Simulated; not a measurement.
TlBiS2, space group P4/mmm, a charge-density difference against the sublattices

With the Python package of the program (0.2.0).

Run as a notebook:

In [1]:
```python
import dft as az
import numpy as np
```

In [2]:
```python
VECTORS = np.array([
    [4.191971, 0.0, 0.0],
    [0.0, 4.191971, 0.0],
    [0.0, 0.0, 5.927661],
])
SITES = [
    ("Tl", [0.0, 0.0, 0.0]),
    ("Bi", [0.5, 0.5, 0.5]),
    ("S", [0.0, 0.0, 0.5]),
    ("S", [0.5, 0.5, 0.0]),
]
```

In [3]:
```python
def make_crystal(cell):
    crystal = az.Crystal(lattice=az.Lattice.of(cell))
    for symbol, position in SITES:
        crystal = crystal.atom(symbol, position)
    return crystal
```

In [4]:
```python
def solve(crystal):
    return (
        crystal.calculation()
        .occupations("Marzari-Vanderbilt", width=0.2)
        .mixing("anderson", preconditioner="none")
        .functional("lda")
        .scf(tolerance=1e-05, extra_bands=8)
        .basis(460, grid_basis="typed")
        .kpoints(4, 4, 3)
        .density()
        .run(threads=1)
    )


whole = solve(make_crystal(VECTORS))
difference = whole.density().channels[0].density_e_per_ang3.copy()
binding = whole.report["free_energy_ev"]
for element in ["Tl", "Bi", "S"]:
    part = az.Crystal(lattice=az.Lattice.of(VECTORS))
    for symbol, position in SITES:
        if symbol == element:
            part = part.atom(symbol, position)
    alone = solve(part)
    difference -= alone.density().channels[0].density_e_per_ang3
    binding -= alone.report["free_energy_ev"]
    print(f"{element} sublattice: {alone.report['n_electrons']:g} electrons, {alone.report['n_iterations']} iterations")
```
```text
Tl sublattice: 13 electrons, 4 iterations
Bi sublattice: 15 electrons, 5 iterations
S sublattice: 12 electrons, 6 iterations
```

In [5]:
```python
voxel = abs(np.linalg.det(VECTORS)) / difference.size
print(f"energy of the crystal less its unpolarised sublattices: {binding / len(SITES):.4f} eV/atom")
print(f"net charge of the difference {difference.sum() * voxel:.5f} e, charge moved {0.5 * np.abs(difference).sum() * voxel:.3f} e")
print(f"extremes {difference.min():.4f} and {difference.max():.4f} e/A^3")
for (symbol, position) in SITES:
    index = tuple(int(round(p * n)) % n for p, n in zip(position, difference.shape))
    print(f"  change of the pseudo-density at the grid point nearest {symbol}: {difference[index]:+.4f} e/A^3")
```
```text
energy of the crystal less its unpolarised sublattices: -3.0990 eV/atom
net charge of the difference -0.00000 e, charge moved 0.767 e
extremes -0.0474 and 0.0905 e/A^3
  change of the pseudo-density at the grid point nearest Tl: +0.0080 e/A^3
  change of the pseudo-density at the grid point nearest Bi: -0.0054 e/A^3
  change of the pseudo-density at the grid point nearest S: -0.0268 e/A^3
  change of the pseudo-density at the grid point nearest S: -0.0313 e/A^3
```

What to keep in mind:
- These settings explore the input space; cutoff and mesh may be short of convergence.
- Cold and Methfessel-Paxton smearing aren't meant for a gap as narrow as their width.
- The gap on the mesh is very small: a semilocal functional closes or nearly closes the gap of many narrow semiconductors.
- Spin-orbit coupling, which matters for elements this heavy, is left out.
- The fields are valence quantities on the plane-wave grid; their values near the nuclei depend on the potentials.
- The structure comes from a database of computed cells and needn't be a stable or known phase.
- Charge moved counts every rearrangement, bonding and polarisation too, and is no transfer between atoms; the bare sublattices are artificial references. Values near the nuclei depend on the potentials.
- Finished in 3.7 s on 1 thread of Arm Neoverse V2 (shared host), peak memory 0.41 GiB.

(Lines on the test bed's own set-up are left out of the output.)
